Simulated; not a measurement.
The system is SiO2.

```
Si O
1.0
     5.06907    0.00000    0.00000
    -2.53454    4.38995    0.00000
     0.00000    0.00000    8.55849
Si O
4 8
Cartesian
  0.0000 2.9266 3.7411
  0.0000 2.9266 0.5381
  2.5345 1.4633 4.8174
  2.5345 1.4633 8.0204
  2.1354 0.0000 0.0000
  0.0000 2.9266 2.1396
  2.5345 1.4633 6.4189
  -1.4668 2.5406 4.2792
  1.4668 2.5406 0.0000
  2.9337 0.0000 4.2792
  1.0677 1.8493 4.2792
  -1.0677 1.8493 0.0000
```

The cell comes from a database or a generator and needn't be the stable form of this composition.

Base run:

* Program: an electronic-structure code
* Functional: PBE
* Potentials or basis: built-in PAW
* Cutoff: 300 eV
* Density cutoff: 1200 eV
* k mesh: 6 × 6 × 3
* Occupations: fermi-dirac, width 0.05 eV
* Spin: no spin polarisation

Its results: band gap on the k mesh 5.56 eV, indirect (least direct gap 5.59 eV); pressure 4.0 GPa; largest force 0.256 eV/Å.

Problem. The run is repeated on the same cell with these changes: cutoff from 300 eV to 420 eV (not typed: the program's choice for these potentials); k mesh from 6 × 6 × 3 to 4 × 4 × 2. What comes out?

Solution. Band gap on the k mesh 5.61 eV, indirect (least direct gap 5.63 eV); pressure 4.1 GPa; largest force 0.252 eV/Å.

Caveats: odd divisions of the mesh miss points on the zone boundary, where band edges often lie, so the gap on the mesh can be too wide (some runs); the pressure holds a Pulay correction of +18.6 GPa for the finite cutoff (some runs); the cutoff lies under the one recommended for these potentials (some runs).

A k mesh can miss the band edges.

Timing: of two timed runs behind this (PBE single point; inputs of 12 atoms), the shorter took 1.2 s of wall time and the longer 2.5 s, on 4 threads of Arm Neoverse V1. Launch command: `dft run input.yaml --threads 4 --pin off --max-ram 11264MiB --backend cpu --events-out ev --progress --plain --runs-dir out`. The hosts were shared with other jobs. The program was a development build.
